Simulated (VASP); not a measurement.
Set up this calculation in VASP 6.6.1, as the native input.

* Task: single point
* Functional: PBE
* Potentials or basis: VASP PAW PBE potentials, release 64 (Y_sv, N)
* Cutoff: 520 eV
* k mesh: 6 × 6 × 6
* Occupations: gaussian, width 0.02 eV
* Spin: no spin polarisation
* Dipole correction: no
* Further INCAR settings: ALGO = Fast; EDIFF = 1e-07; NBANDS = 42

The structure of YN lies in POSCAR:

```
YN
1.0
    5.2787311777      0.0000000000      0.0000000000
    0.0000000000     -5.2787311777      0.0000000000
    0.0000000000      0.0000000000     -5.2787311777
Y N
4 4
Direct
    0.5000000000      0.5000000000      1.0000000000
    0.0000000000      0.0000000000      1.0000000000
    0.0000000000      0.5000000000      0.5000000000
    0.5000000000      0.0000000000      0.5000000000
    0.7500000000      0.7500000000      0.7500000000
    0.2500000000      0.2500000000      0.7500000000
    0.2500000000      0.7500000000      0.2500000000
    0.7500000000      0.2500000000      0.2500000000
```

The cell comes from a database or a generator and needn't be the stable form of this composition.

One way to write it, as run:

INCAR

```
SYSTEM = YN
PREC     = Accurate       ! precision mode
ENCUT    = 520            ! plane-wave cutoff, eV
EDIFF    = 1E-7           ! SCF threshold, eV
ISMEAR   = 0              ! smearing method
SIGMA    = 0.02           ! smearing width, eV
LREAL    = .FALSE.        ! projectors in reciprocal space
LASPH    = .TRUE.         ! aspherical terms in the spheres
NELM     = 100            ! most SCF steps
ALGO     = Fast           ! electronic algorithm
ISIF     = 2              ! what is computed and relaxed
LWAVE    = .FALSE.        ! write WAVECAR
LCHARG   = .FALSE.        ! write CHGCAR
GGA      = PE             ! functional
NBANDS   = 42             ! bands
```

KPOINTS

```
regular mesh
0
G
  6 6 6
  0 0 0
```

Potentials or basis: VASP PAW PBE potentials, release 64 (Y_sv, N).

Command:

```console
$ cat potpaw_PBE.64/Y_sv/POTCAR potpaw_PBE.64/N/POTCAR > POTCAR
$ mpirun -np 1 vasp_std > vasp.out
```

Results of the run:

| Quantity | Value |
| --- | --- |
| Pressure | -0.1 GPa |
| Band gap on the k mesh | 2.04 eV |

Wall time 110 s on 1 thread of Intel(R) Xeon(R) 6975P-C (Granite Rapids) (shared host), peak memory 0.3 GiB.
